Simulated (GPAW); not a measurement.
Runs of GPAW 26.7.0 on CoPd3. It takes space group Pm-3m (No. 221, cubic). Conventional cell: a = 3.850 Å, b = 3.850 Å, c = 3.850 Å, α = 90.00°, β = 90.00°, γ = 90.00°. Around Pd (site symmetry 4/mmm) lie 8 Pd at 2.72 Å and 4 Co at 2.72 Å. Co (site symmetry m-3m) is surrounded by 12 Pd at 2.72 Å. The cell comes from a database or a generator and needn't be the stable form of this composition.

| task | level | potentials or basis | U | cell | k mesh | band path | band points | optimizer | fmax | max steps | gap on the mesh (eV) | pressure (GPa) | moment (μB) | relaxed volume (Å³/atom) |
| --- | --- | --- | --- | --- | --- | --- | --- | --- | --- | --- | --- | --- | --- | --- |
| band structure | PBEsol+U | PAW data sets generated in the run's folder for this functional, pw | Co d U = 3 eV | as given | 6 × 6 × 6 | GXMGRX,MR | 100 | - | - | - | - | -2.0 | 2.86 | - |
| relaxation of cell and atoms | PBEsol+D3(BJ)+ATM | PAW data sets generated in the run's folder for this functional, pw | - | relaxed | 5 × 5 × 5 | - | - | BFGS | 0.02 eV/Å | 60 | none | -0.1 | 2.93 | 13.44 |
| band structure | PBEsol | PAW data sets generated in the run's folder for this functional, pw | - | as given | 6 × 6 × 6 | GXMGRX,MR | 80 | - | - | - | - | -7.2 | 2.76 | - |
| single point | PBEsol | PAW data sets generated in the run's folder for this functional, pw | - | as given | 7 × 7 × 7 | - | - | - | - | - | none | -7.3 | 3.02 | - |
| band structure | PBEsol+U | PAW data sets generated in the run's folder for this functional, pw | Co d U = 2 eV | as given | 6 × 6 × 6 | GXMGRX,MR | 100 | - | - | - | - | -3.6 | 2.74 | - |
| relaxation of cell and atoms | PBEsol+D3 | PAW data sets generated in the run's folder for this functional, pw | - | relaxed | 5 × 5 × 5 | - | - | BFGS | 0.02 eV/Å | 60 | none | -0.1 | 2.91 | 13.39 |
| relaxation of cell and atoms | PBEsol | PAW data sets generated in the run's folder for this functional, pw | - | relaxed | 5 × 5 × 5 | - | - | BFGS | 0.02 eV/Å | 60 | none | 0.0 | 3.00 | 13.74 |
| band structure | PBEsol+U | PAW data sets generated in the run's folder for this functional, pw | Co d U = 1 eV | as given | 6 × 6 × 6 | GXMGRX,MR | 100 | - | - | - | - | -5.4 | 2.76 | - |
| band structure | LDA | the program's PAW data sets (release 1.2.1) made for this functional, pw | - | as given | 6 × 6 × 6 | GXMGRX,MR | 80 | - | - | - | - | -13.4 | 2.65 | - |
| relaxation of cell and atoms | PBEsol+D3(BJ) | PAW data sets generated in the run's folder for this functional, pw | - | relaxed | 5 × 5 × 5 | - | - | BFGS | 0.02 eV/Å | 60 | none | -0.1 | 2.89 | 13.32 |
| relaxation of cell and atoms | PBEsol+D4 | PAW data sets generated in the run's folder for this functional, pw | - | relaxed | 5 × 5 × 5 | - | - | BFGS | 0.02 eV/Å | 60 | none | -0.1 | (a) | (b) |

Alike in all rows: spin collinear, ferromagnetic start; cutoff (eV) 600; smearing fermi-dirac 0.05 eV.

Question: Estimate the missing entries.

Answer: (a) 2.96; (b) 13.55.

Caveats: each step starts from the last one's moments, so a moment once lost doesn't come back (some runs); the real-space grid changes only in steps as the cell moves (some runs); pairwise dispersion overbinds metals, which lowers pressure and volume (some runs); the U is typed as a test and isn't derived for this compound (some runs).

A k mesh can miss the band edges, and the runs leave out spin-orbit coupling on Pd.

A gap of «none» marks a metal or a gap under the smearing width.

Not every run made on this cell is shown here.

Run times: 11 timed runs behind this (inputs of 4 atoms) took 2.1 to 7.3 min of wall time each (median 4.1 min), on one thread of Arm Neoverse V1 or Arm Neoverse V2. For example: PBEsol single point, 2.1 min; PBEsol cell relaxation, 3.9 min; PBEsol+D3 cell relaxation, 4.1 min; PBEsol+D4 cell relaxation, 4.1 min; PBEsol band structure, 5.4 min; PBEsol+U band structure (3 runs), 6.8 to 7.3 min each. Each time covers all that its run computed. The hosts were shared with other jobs, which can slow a run.
